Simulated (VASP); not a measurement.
# CdI₂: band gap, by functional

CdI₂, P-3m1 (no. 164), 3 atoms in the cell.

| Functional | Gap, path and mesh (eV) | Direct gap, path and mesh (eV) | Gap on the mesh (eV) | c of the potential (pure number) | Time (s) |
|---|---|---|---|---|---|
| mBJ (c = 1.0) | 2.62 | 2.86 | 2.62 | 1.000 | 69 |
| mBJ (c = 1.1) | 2.88 | 3.18 | 2.88 | 1.100 | 68 |
| mBJ (c = 1.2) | 3.17 | 3.46 | 3.17 | 1.200 | 66 |
| mBJ (c = 1.3) | 3.49 | 3.76 | 3.49 | 1.300 | 75 |
| mBJ (c = 1.45) | 4.03 | 4.27 | 4.03 | 1.450 | 95 |
| mBJ (c = 1.6) | 4.66 | 4.86 | 4.66 | 1.600 | 96 |

Limits: Spin-orbit coupling is left out, and with elements this heavy it changes the gap.

## Input of the first row

INCAR.step1:
```
SYSTEM = CdI2
PREC = Accurate ; ENCUT = 520
EDIFF = 1E-5 ; ISMEAR = 0
SIGMA = 0.02 ; LREAL = .FALSE.
LASPH = .TRUE. ; GGA_COMPAT = .FALSE.
ALGO = Normal ; NELM = 150
ISIF = 2 ; LWAVE = .TRUE.
LCHARG = .FALSE. ; GGA = PE
NBANDS = 20 ; KPAR = 4
```

INCAR.step2:
```
SYSTEM = CdI2
PREC = Accurate ; ENCUT = 520
EDIFF = 1E-6 ; ISMEAR = 0
SIGMA = 0.02 ; LREAL = .FALSE.
LASPH = .TRUE. ; GGA_COMPAT = .FALSE.
ALGO = Normal ; NELM = 300
ISIF = 0 ; LWAVE = .FALSE.
LCHARG = .FALSE. ; ISTART = 1
METAGGA = MBJ ; CMBJ = 1.0
NBANDS = 20 ; LMIXTAU = .TRUE.
KPAR = 4
```

KPOINTS:
```
k-points
0
Gamma
  6 6 4
```

KPOINTS_OPT:
```
path GMKGALHA,LM,KH
10
line-mode
reciprocal
 0.0000000000  0.0000000000  0.0000000000  G
 0.5000000000  0.0000000000  0.0000000000  M

 0.5000000000  0.0000000000  0.0000000000  M
 0.3333333333  0.3333333333  0.0000000000  K

 0.3333333333  0.3333333333  0.0000000000  K
 0.0000000000  0.0000000000  0.0000000000  G

 0.0000000000  0.0000000000  0.0000000000  G
 0.0000000000  0.0000000000  0.5000000000  A

 0.0000000000  0.0000000000  0.5000000000  A
 0.5000000000  0.0000000000  0.5000000000  L

 0.5000000000  0.0000000000  0.5000000000  L
 0.3333333333  0.3333333333  0.5000000000  H

 0.3333333333  0.3333333333  0.5000000000  H
 0.0000000000  0.0000000000  0.5000000000  A

 0.5000000000  0.0000000000  0.5000000000  L
 0.5000000000  0.0000000000  0.0000000000  M

 0.3333333333  0.3333333333  0.0000000000  K
 0.3333333333  0.3333333333  0.5000000000  H
```

POSCAR:
```
CdI2
1.0
    4.2440000000      0.0000000000      0.0000000000
   -2.1220000000      3.6754118137      0.0000000000
    0.0000000000      0.0000000000      6.8590000000
I Cd
2 1
Direct
    0.6666666667      0.3333333333      0.7508000000
    0.3333333333      0.6666666667      0.2492000000
    0.0000000000      0.0000000000      0.0000000000
```

Commands (each step's output is kept before the next begins):
```
cat potpaw_PBE.64/I/POTCAR potpaw_PBE.64/Cd/POTCAR > POTCAR
cp INCAR.step1 INCAR
mpirun -np 4 vasp_std > vasp.out
cp INCAR.step2 INCAR
mpirun -np 4 vasp_std > vasp.out
```

Changes of the last row against the first:
```
(step 2)
- CMBJ = 1.0
+ CMBJ = 1.6
```

VASP 6.6.1 took 69 s on 4 cores (Intel Xeon Platinum 8259CL @ 2.50GHz (Skylake/Cascade Lake)), a shared host.
